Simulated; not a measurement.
# CrN (P-6m2): further runs

One crystal, CrN, is run at these levels: PBEsol; tasks: single point.

All numbers are computed with an electronic-structure code; they aren't measurements. Logs are shortened: lines on timing, memory, paths and dates and some standing lists are left out, and cuts for length are marked.

### 1 Starting point

The structure is hexagonal, space group P-6m2 (No. 187). Conventional cell: a = 2.672 Å, b = 2.672 Å, c = 2.579 Å, α = 90.00°, β = 90.00°, γ = 120.00°. Around Cr (site symmetry -6m2) lie 6 N at 2.01 Å. N (site symmetry -6m2) is surrounded by 6 Cr at 2.01 Å.

The cell comes from a database or a generator and needn't be the stable form of this composition.

### 2 Single point, PBEsol

input.yaml reads:

```yaml
crystal:
  lattice:
    - [2.6717856673, 0.0, 0.0]
    - [-1.3358928337, 2.3138342614, 0.0]
    - [0.0, 0.0, 2.57894308]
  atoms:
    - { symbol: Cr, position: [0.6666666667, 0.3333333333, 0.5] }
    - { symbol: "N", position: [0.3333333333, 0.6666666667, 0.0] }
hamiltonian:
  xc: pbesol
  pseudopotentials: { kind: paw }
kpoints:
  mp_grid: { grid: [11, 11, 10] }
scf:
  occupations: { method: fermi_dirac, width: 0.05 }
output:
  forces: true
  stress: true
  eigenvalues: true
```

Potentials or basis: built-in PAW.

Launch:

```bash
$ dft run input.yaml --threads 2 --pin off --max-ram 5632MiB --backend cpu --events-out ev --progress --plain --runs-dir out
```

Standard output:

```text
Warning: RAYON_NUM_THREADS=2 ignored (pool sized by the plan → 2); use --threads N
Engine: dft, aarch64-unknown-linux-gnu
Pseudopotentials: kind: paw
Pseudopotential: Cr, paw, valence charge 14, recommended cutoff 420 eV (normal), Cr.paw
Pseudopotential: N, paw, valence charge 5, recommended cutoff 420 eV (normal), N.paw
Functional definition: PBEsol
  exchange = pbesol_x
  correlation = pbesol_c
Crystal: 2 atoms, lattice volume = 15.943 Å³
Basis set: ecut = 420 eV, 315 PW (Γ), exchange–correlation on 36×36×36 points (8 copies of the dense FFT grid, shifted against one another)
Bands: 14, of which v1, the nominal top of the filled ones, is band 10 counted from 1 (9 counted from 0)
Symmetry: 12 space group operations
Space group: P-6m2 (ITA 187), of the structure as read, at distance tolerance 2.5e-5 Å
k-points: 96 of 1210 (time reversal used)
Non-local potential: Cr, projectors of the file, l = 0: 3, l = 1: 2, l = 2: 3, l = 3: 1
Non-local potential: N, projectors of the file, l = 0: 2, l = 1: 2, l = 2: 1
PAW form: soft (Blöchl's): semilocal exchange-correlation on the pseudo side does not see the compensation charge
PAW frozen core: Cr, regenerated for the run's functional, and the local potential with it (the file was generated under x = pbe(κ = 0.804, μ = 0.2195149727645171), c = pbe(β = 0.06672455060314922))
PAW frozen core: N, regenerated for the run's functional, and the local potential with it (the file was generated under x = pbe(κ = 0.804, μ = 0.2195149727645171), c = pbe(β = 0.06672455060314922))
PAW one-centre angular grid: Cr, 590 points (default); XC on 64 Gauss nodes
PAW one-centre angular grid: N, 110 points (default); XC on 64 Gauss nodes
Initial density: superposition of atomic densities (neutral atoms: chi_scale 0, normalization atom), corrected by the library's trained network
Initial wavefunctions: pseudopotential atomic-orbital guess
Functional: x = pbesol(κ = 0.804, μ = 0.12345679012345678), c = pbesol(β = 0.046)
SCF iter   1: F=—  HF=-3729.150149 eV  |F-HF|=—  |Δ(HF+E_count)|=         —  Δρ=3.67e-2  dr2=2.02e-1  ethr=1.77e-3  ⟨swp⟩=3.6  Hψ=5729  notcnv=0
preconditioner: auto → none  [metal: Δε(μ)=0.018 eV  Ē_g=10.197 eV  σ=0.050 eV  W_gap=0.09  n_scr=8 (ndim 8)  ℏωp=30.8 eV  f_vac=0.000  D(μ)=1.38/eV (n_scr^D=20)  sad-step TF]
SCF iter   2: F=—  HF=-3729.133418 eV  |F-HF|=—  |Δ(HF+E_count)|=   1.67e-2  Δρ=2.54e-2  dr2=1.08e-1  ethr=1.06e-3  ⟨swp⟩=2.0  Hψ=2319  notcnv=0
SCF iter   3: F=—  HF=-3729.116462 eV  |F-HF|=—  |Δ(HF+E_count)|=   1.70e-2  Δρ=3.22e-3  dr2=1.06e-3  ethr=5.66e-4  ⟨swp⟩=2.0  Hψ=1731  notcnv=0
SCF iter   4: F=—  HF=-3729.116241 eV  |F-HF|=—  |Δ(HF+E_count)|=   2.21e-4  Δρ=1.29e-3  dr2=1.44e-4  ethr=5.58e-6  ⟨swp⟩=2.6  Hψ=2524  notcnv=0
SCF iter   5: F=—  HF=-3729.116197 eV  |F-HF|=—  |Δ(HF+E_count)|=   4.36e-5  Δρ=9.70e-5  dr2=8.37e-7  ethr=7.58e-7  ⟨swp⟩=2.7  Hψ=2089  notcnv=0
SCF iter   6: F=—  HF=-3729.116214 eV  |F-HF|=—  |Δ(HF+E_count)|=   1.66e-5  Δρ=3.44e-5  dr2=1.05e-7  ethr=5.26e-10  ⟨swp⟩=5.5  Hψ=5782  notcnv=0
SCF iter   7: F=-3729.116214 eV  HF=-3729.116214 eV  |F-HF|=2.08e-9  |Δ(HF+E_count)|=   2.41e-8  Δρ=7.22e-6  dr2=4.20e-9  ethr=5.26e-10  ⟨swp⟩=3.8  Hψ=3728  notcnv=0
SCF 1 converged in 7 iterations: F = -3729.116214 eV  dr2 = 4.20e-9
SCF converged after 7 iterations
Free energy (F): -3729.116214 eV
Harris-Foulkes:  -3729.116214 eV  (|F-HF|=2.08e-9)
Internal energy: -3729.104384 eV  (E = F + TS)
E sigma→0 (E₀):  -3729.110299 eV
Entropy (-TS):   -0.011829 eV (-5.915 meV/atom)
Fermi energy:    19.565312 eV
--- Per-component energies (eV) ---
  E_band       = -110.367635
  E_kinetic    = 475.779256
  E_local      = -1302.182738  (includes V_loc(G=0)·N_el)
  E_nonlocal   = 125.182750
  E_hartree    = 551.573596
  E_xc         = -199.559881
  E_vxc        = -255.565356  (∫ρ·V_xc dr)
  E_paw        = -1288.892841  (= ΣΔE_a)
  E_vpaw       = -256.726538  (= ΣTr[D̂ρ^β])
  E_aug_tail   = 0.000484  (compensation charges beyond the density's cutoff)
  E_ewald      = -2091.193108
  E_core_change = 0.188098  (= ΣΔE_core)
  E_smearing   = -0.011829  (= −TS)
  E_closure    = 0.000000  (closes the sum)
  Σ components = -3729.116214   (vs F -3729.116214, Δ=0.00e0)
--- Forces (eV/Å), atoms counted from 1 ---
  atom   1  Cr     0.00000000     0.00000000     0.00000000
  atom   2  N      0.00000000     0.00000000    -0.00000000
  max |Σ_I F_I| component: 2.31e-16 eV/Å
--- Stress (GPa, compression-positive) ---
       -8.634024      -0.000000       0.000000
       -0.000000      -8.634024       0.000000
        0.000000       0.000000      -6.539594
  P = ⅓ Tr σ = -7.9359 GPa (-79.359 kbar)
--- Band table (eV; the first three rows and the last of 96) ---
  k-point 0: bands = ["-52.8691", "-24.2907", "-24.0177", "-24.0177", "0.8633", "14.9269", "14.9269", "15.4287", "17.0116", "19.8688", "19.8688", "21.9439", "21.9439", "25.4937"]
  k-point 1: bands = ["-52.8631", "-24.3421", "-24.0132", "-24.0132", "1.0460", "14.7512", "15.0158", "15.0158", "17.4207", "19.5325", "19.5325", "22.0655", "22.0655", "25.7848"]
  k-point 2: bands = ["-52.8474", "-24.4753", "-24.0013", "-24.0013", "1.5605", "13.3435", "15.2534", "15.2534", "18.2302", "18.8850", "18.8850", "22.1264", "22.1264", "26.5219"]
  k-point 95: bands = ["-52.7224", "-24.6749", "-24.3452", "-24.2448", "4.1661", "11.1087", "12.0400", "14.7168", "18.0275", "20.6138", "21.2457", "22.2702", "23.9700", "27.6880"]
```

Run time: 1.4 s. Hardware: 2 threads of Arm Neoverse V1, shared host; peak memory 0.29 GiB.

Results:

```yaml
Free_energy: -3729.1162 eV
Pressure: -7.9 GPa
Band_gap_on_the_k_mesh: none (metal or under the smearing width)
```

Stress tensor (GPa, compression positive):
```
-8.63  0.00  0.00
 0.00 -8.63  0.00
 0.00  0.00 -6.54
```

Levels at points of the mesh, in eV from the Fermi level:
| k point | band 7 | band 8 | band 9 | band 10 | band 11 | band 12 | band 13 | band 14 |
| --- | --- | --- | --- | --- | --- | --- | --- | --- |
| (0.00, 0.00, 0.00) | -4.64 | -4.14 | -2.55 | 0.30 | 0.30 | 2.38 | 2.38 | 5.93 |
| (0.00, 0.00, -0.50) | -3.77 | -3.77 | -1.47 | -1.47 | 0.79 | 1.79 | 1.79 | 10.52 |

Caveat: the pressure holds a Pulay correction of +0.7 GPa for the finite cutoff; the run has no spin polarisation; the PAW data sets come from PBE, with cores solved anew for the run's functional, which leaves a small shift of forces and pressure. Spin polarisation is off, so any magnetic state and its effect on volume and gap are missing.

### 3 Single point, PBEsol, collinear spin, ferromagnetic start

Changes to input.yaml since step 2:

```diff
@@ -6,3 +6,3 @@
   atoms:
-    - { symbol: Cr, position: [0.6666666667, 0.3333333333, 0.5] }
+    - { symbol: Cr, position: [0.6666666667, 0.3333333333, 0.5], spin: 3.0 }
     - { symbol: "N", position: [0.3333333333, 0.6666666667, 0.0] }
@@ -11,2 +11,4 @@
   pseudopotentials: { kind: paw }
+magnetization:
+  spin_polarized: true
 kpoints:
@@ -19 +21,5 @@
   eigenvalues: true
+  write_density: true
+  write_potential: true
+  elf: true
+  volumetric_format: npy
```

Potentials or basis: built-in PAW.

Launch:

```bash
$ dft run input.yaml --threads 2 --pin off --max-ram 5632MiB --backend cpu --events-out ev --progress --plain --runs-dir out
```

Standard output:

```text
Warning: RAYON_NUM_THREADS=2 ignored (pool sized by the plan → 2); use --threads N
[... 7 set-up lines as earlier in the session ...]
Crystal: 2 atoms, lattice volume = 15.943 Å³
Basis set: ecut = 420 eV, 315 PW (Γ), exchange–correlation on 36×36×36 points (8 copies of the dense FFT grid, shifted against one another)
Bands: 15, of which v1, the nominal top of the filled ones, is band 10 counted from 1 (9 counted from 0)
[... 2 set-up lines as earlier in the session ...]
Magnetic group: BNS 187.209 (UNI 1439), of the structure as read, at distance tolerance 2.5e-5 Å
k-points: 96 of 1210 (time reversal used)
[... 7 set-up lines as earlier in the session ...]
Initial density: superposition of atomic densities (chi_scale 0.1, normalization cell, long waves kept (reshape's long-wave potential 0.00 eV rms))
Starting moments: Σ|m| = 3 μB on 1 of 2 sites
[... 2 set-up lines as earlier in the session ...]
SCF iter   1: F=—  HF=-3731.875918 eV  |F-HF|=—  |Δ(HF+E_count)|=         —  Δρ=2.49e-1 (↑2.49e-1 ↓1.10e-1)  dr2=5.31e0  dr2_m=4.19e0  M=0.454 μB ∫|m|=0.531 μB  β_m=0.30  ethr=3.10e-3  ⟨swp⟩=3.8  Hψ=12101  notcnv=0
Mixer restart at iter 1: flushing history
preconditioner: auto → none  [metal: Δε(μ)=0.009 eV  Ē_g=13.070 eV  σ=0.050 eV  W_gap=0.05  n_scr=8 (ndim 8)  ℏωp=30.8 eV  f_vac=0.000  D(μ)=1.28/eV (n_scr^D=20)  sad-step TF]
SCF iter   2: F=—  HF=-3729.874528 eV  |F-HF|=—  |Δ(HF+E_count)|=    2.00e0  Δρ=1.53e-1 (↑1.53e-1 ↓9.03e-2)  dr2=1.19e0  dr2_m=2.04e0  M=0.430 μB ∫|m|=0.520 μB  β_m=0.53  ethr=3.10e-3  ⟨swp⟩=3.0  Hψ=7030  notcnv=0  defer=64
SCF iter   3: F=—  HF=-3729.189807 eV  |F-HF|=—  |Δ(HF+E_count)|=   6.85e-1  Δρ=5.92e-2 (↑5.92e-2 ↓2.70e-2)  dr2=3.51e-1  dr2_m=2.36e-1  M=0.228 μB ∫|m|=0.302 μB  β_m=0.55  ethr=3.10e-3  ⟨swp⟩=2.0  Hψ=5145  notcnv=0  defer=41
SCF iter   4: F=—  HF=-3729.090274 eV  |F-HF|=—  |Δ(HF+E_count)|=   9.95e-2  Δρ=1.63e-2 (↑3.70e-3 ↓1.63e-2)  dr2=5.05e-2  dr2_m=7.51e-3  M=0.109 μB ∫|m|=0.161 μB  β_m=0.62  ethr=1.85e-3  ⟨swp⟩=2.4  Hψ=4472  notcnv=0  defer=39
[... 12 lines left out ...]
SCF converged after 13 iterations
Magnetization: -0.0000 μB (9.5000 up, 9.5000 down)
Absolute magnetization: 0.0000 μB (∫|ρ↑−ρ↓|, with the PAW one-centre terms)
Spin contamination: 0.0000 ħ² per cell (⟨S²⟩ above its minimum at these occupations)
Per-site moments (μB) at R_I (Å): [(-1.3145384119857456e-6, 0.8293421398039329), (3.074002413827389e-7, 0.8293421398039329)]
Free energy (F): -3729.116214 eV
Harris-Foulkes:  -3729.116214 eV  (|F-HF|=9.55e-12)
Internal energy: -3729.104384 eV  (E = F + TS)
E sigma→0 (E₀):  -3729.110299 eV
Entropy (-TS):   -0.011830 eV (-5.915 meV/atom)
Fermi energy:    19.565353 eV
--- Per-component energies (eV) ---
  E_band       = -110.366978
  E_kinetic    = 475.779182
  E_local      = -1302.181054  (includes V_loc(G=0)·N_el)
  E_nonlocal   = 125.182300
  E_hartree    = 551.572269
  E_xc         = -199.559961
  E_vxc        = -255.565462  (∫ρ·V_xc dr)
  E_paw        = -1288.892594  (= ΣΔE_a)
  E_vpaw       = -256.727062  (= ΣTr[D̂ρ^β])
  E_aug_tail   = 0.000484  (compensation charges beyond the density's cutoff)
  E_ewald      = -2091.193108
  E_core_change = 0.188098  (= ΣΔE_core)
  E_smearing   = -0.011830  (= −TS)
  E_closure    = 0.000000  (closes the sum)
  Σ components = -3729.116214   (vs F -3729.116214, Δ=0.00e0)
--- Forces (eV/Å), atoms counted from 1 ---
  atom   1  Cr     0.00000000     0.00000000     0.00000000
  atom   2  N      0.00000000     0.00000000    -0.00000000
  max |Σ_I F_I| component: 1.65e-16 eV/Å
--- Stress (GPa, compression-positive) ---
       -8.634165       0.000000       0.000000
        0.000000      -8.634165       0.000000
        0.000000       0.000000      -6.538971
  P = ⅓ Tr σ = -7.9358 GPa (-79.358 kbar)
--- Band table (eV; the first three rows and the last of 192) ---
  k-point 0 ↑: bands = ["-52.8690", "-24.2906", "-24.0177", "-24.0177", "0.8633", "14.9269", "14.9269", "15.4287", "17.0116", "19.8688", "19.8688", "21.9439", "21.9439", "25.4937", "34.9596"]
  k-point 1 ↑: bands = ["-52.8630", "-24.3421", "-24.0132", "-24.0132", "1.0460", "14.7512", "15.0158", "15.0158", "17.4207", "19.5326", "19.5326", "22.0656", "22.0656", "25.7848", "35.2677"]
  k-point 2 ↑: bands = ["-52.8473", "-24.4753", "-24.0013", "-24.0013", "1.5605", "13.3435", "15.2534", "15.2534", "18.2302", "18.8851", "18.8851", "22.1264", "22.1264", "26.5219", "35.4396"]
  k-point 95 ↓: bands = ["-52.7224", "-24.6749", "-24.3451", "-24.2447", "4.1661", "11.1087", "12.0400", "14.7169", "18.0275", "20.6139", "21.2458", "22.2703", "23.9701", "27.6880", "31.7684"]
```

rho_z.tsv:

```text
# z_ang	rho[e/angstrom^3]	rho_spin[e/angstrom^3]
# format = dft-planar-average/11
# lattice	2.671785667	0.000000000	0.000000000
# lattice	-1.335892834	2.313834261	0.000000000
# lattice	0.000000000	0.000000000	2.578943080
# sites	2
# site	24	1.335892834	0.771278087	1.289471540
# site	7	-0.000000000	1.542556174	0.000000000
0.000000	8.979696e-1	8.155987e-8
0.143275	8.717157e-1	8.471095e-8
0.286549	7.942348e-1	7.335677e-8
0.429824	6.944945e-1	3.280987e-8
0.573098	6.618789e-1	-2.356581e-8
0.716373	8.059145e-1	-1.029502e-7
[... 10 lines left out ...]
2.292394	7.942348e-1	7.335677e-8
2.435668	8.717157e-1	8.471095e-8
```

Wall time 5.4 s (2 threads of Arm Neoverse V1, shared host); peak memory 0.33 GiB.

What came out:

| Property | Result |
| --- | --- |
| Free energy | -3729.1162 eV |
| Pressure | -7.9 GPa |
| Band gap on the k mesh | none (metal or under the smearing width) |
| Net moment | 0.00 μB per cell |
| Absolute moment | 0.00 μB per cell |

Caveat: the starting moments collapsed, and a magnetic state may lie lower; the pressure holds a Pulay correction of +0.7 GPa for the finite cutoff; the PAW data sets come from PBE, with cores solved anew for the run's functional, which leaves a small shift of forces and pressure; the starting moments weren't kept.

### 4 Single point, PBEsol, collinear spin, random start

Changes to input.yaml since step 3:

```diff
@@ -6,3 +6,3 @@
   atoms:
-    - { symbol: Cr, position: [0.6666666667, 0.3333333333, 0.5], spin: 3.0 }
+    - { symbol: Cr, position: [0.6666666667, 0.3333333333, 0.5], spin: -1.38 }
     - { symbol: "N", position: [0.3333333333, 0.6666666667, 0.0] }
@@ -21,5 +21 @@
   eigenvalues: true
-  write_density: true
-  write_potential: true
-  elf: true
-  volumetric_format: npy
```

Launch:

```bash
$ dft run input.yaml --threads 2 --pin off --max-ram 5632MiB --backend cpu --events-out ev --progress --plain --runs-dir out
```

It took 9.9 s on 2 threads of Arm Neoverse V1, shared host; peak memory 0.32 GiB.

It converged, with:

```yaml
Free_energy: -3729.1162 eV
Pressure: -7.9 GPa
Band_gap_on_the_k_mesh: none (metal or under the smearing width)
Net_moment: 0.00 μB per cell
Absolute_moment: 0.00 μB per cell
```

Stress tensor (GPa, compression positive):
```
-8.63  0.00  0.00
 0.00 -8.63  0.00
 0.00  0.00 -6.54
```

Levels at points of the mesh, in eV from the Fermi level:
Spin up:
```
            k point  band 6  band 7  band 8  band 9  band 10  band 11  band 12  band 13  band 14  band 15
 (0.00, 0.00, 0.00)   -4.64   -4.64   -4.14   -2.55     0.30     0.30     2.38     2.38     5.93    15.39
(0.00, 0.00, -0.50)   -9.61   -3.77   -3.77   -1.47    -1.47     0.79     1.79     1.79    10.52    11.18
```
Spin down:
| k point | band 6 | band 7 | band 8 | band 9 | band 10 | band 11 | band 12 | band 13 | band 14 | band 15 |
| --- | --- | --- | --- | --- | --- | --- | --- | --- | --- | --- |
| (0.00, 0.00, 0.00) | -4.64 | -4.64 | -4.14 | -2.55 | 0.30 | 0.30 | 2.38 | 2.38 | 5.93 | 15.39 |
| (0.00, 0.00, -0.50) | -9.61 | -3.77 | -3.77 | -1.47 | -1.47 | 0.79 | 1.79 | 1.79 | 10.52 | 11.18 |

Caveat: the pressure holds a Pulay correction of +0.7 GPa for the finite cutoff; the PAW data sets come from PBE, with cores solved anew for the run's functional, which leaves a small shift of forces and pressure; the starting moments weren't kept. With open d or f shells a metallic result of PBEsol can be an artefact of self-interaction; +U or a hybrid may open a gap.

### 5 Single point, PBEsol, collinear spin, ferromagnetic start

Changes to input.yaml since step 4:

```diff
@@ -6,3 +6,3 @@
   atoms:
-    - { symbol: Cr, position: [0.6666666667, 0.3333333333, 0.5], spin: -1.38 }
+    - { symbol: Cr, position: [0.6666666667, 0.3333333333, 0.5], spin: 4.5 }
     - { symbol: "N", position: [0.3333333333, 0.6666666667, 0.0] }
@@ -21 +21,5 @@
   eigenvalues: true
+  write_density: true
+  write_potential: true
+  elf: true
+  volumetric_format: npy
```

Launch:

```bash
$ dft run input.yaml --threads 2 --pin off --max-ram 5632MiB --backend cpu --events-out ev --progress --plain --runs-dir out
```

Run time: 5.8 s. Hardware: 2 threads of Arm Neoverse V1, shared host; peak memory 0.33 GiB.

Results (log left out):

```
Free energy            : -3729.1162 eV
Pressure               : -7.9 GPa
Band gap on the k mesh : none (metal or under the smearing width)
Net moment             : 0.00 μB per cell
Absolute moment        : 0.00 μB per cell
```

Stress tensor (GPa, compression positive):
```
-8.63  0.00  0.00
 0.00 -8.63  0.00
 0.00  0.00 -6.54
```

Levels at points of the mesh, in eV from the Fermi level:
Spin up:
```csv
k point,band 6,band 7,band 8,band 9,band 10,band 11,band 12,band 13,band 14,band 15
"(0.00, 0.00, 0.00)",-4.64,-4.64,-4.14,-2.55,0.30,0.30,2.38,2.38,5.93,15.39
"(0.00, 0.00, -0.50)",-9.61,-3.77,-3.77,-1.47,-1.47,0.79,1.79,1.79,10.52,11.18
```
Spin down:
```
            k point  band 8  band 9  band 10  band 11  band 12  band 13
 (0.00, 0.00, 0.00)   -4.14   -2.55     0.30     0.30     2.38     2.38
(0.00, 0.00, -0.50)   -3.77   -1.47    -1.47     0.79     1.79     1.79
```

Caveat: the starting moments collapsed, and a magnetic state may lie lower; the pressure holds a Pulay correction of +0.7 GPa for the finite cutoff; the PAW data sets come from PBE, with cores solved anew for the run's functional, which leaves a small shift of forces and pressure; the starting moments weren't kept.
